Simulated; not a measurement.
**Mg2Ge: the effect of functional**

Mg2Ge:

```
Ge Mg
1.0
     0.00000    3.14590    3.14590
     3.14590    0.00000    3.14590
     3.14590    3.14590    0.00000
Ge Mg
1 2
Cartesian
  0.0000 0.0000 0.0000
  4.7189 4.7189 4.7189
  1.5730 1.5730 1.5730
```

The cell isn't the ideal one: volume scaled by 0.96.

Alike in all runs:

- Program: an electronic-structure code
- Task: single point
- Potentials or basis: all-electron LAPW, scalar-relativistic
- Basis error allowed: 0.002 eV/atom
- k mesh: 7 × 7 × 7
- Occupations: fermi-dirac, width 0.05 eV
- Spin: no spin polarisation

```tsv
functional	cutoff	gap on the mesh (eV)	pressure (GPa)
LDA	185 eV (chosen from the basis error)	0.24	-0.2
PBEsol	184 eV (chosen from the basis error)	0.19	1.9
r2SCAN	184 eV (chosen from the basis error)	?	?
```

Problem. What does the run with functional r2SCAN give?

Solution. gap on the mesh 0.55 eV; pressure 2.1 GPa.

Caveats: an odd mesh through Γ misses points on the zone boundary, where band edges often lie.

Wall time of the runs with 3 atoms in the input: PBEsol single point, 1.9 s; LDA single point, 1.9 s; r2SCAN single point, 2.3 s. They ran on 2 threads of Intel Xeon 6975P-C (Granite Rapids). This isn't a like-for-like benchmark. The hosts were shared with other jobs. The program was a development build.
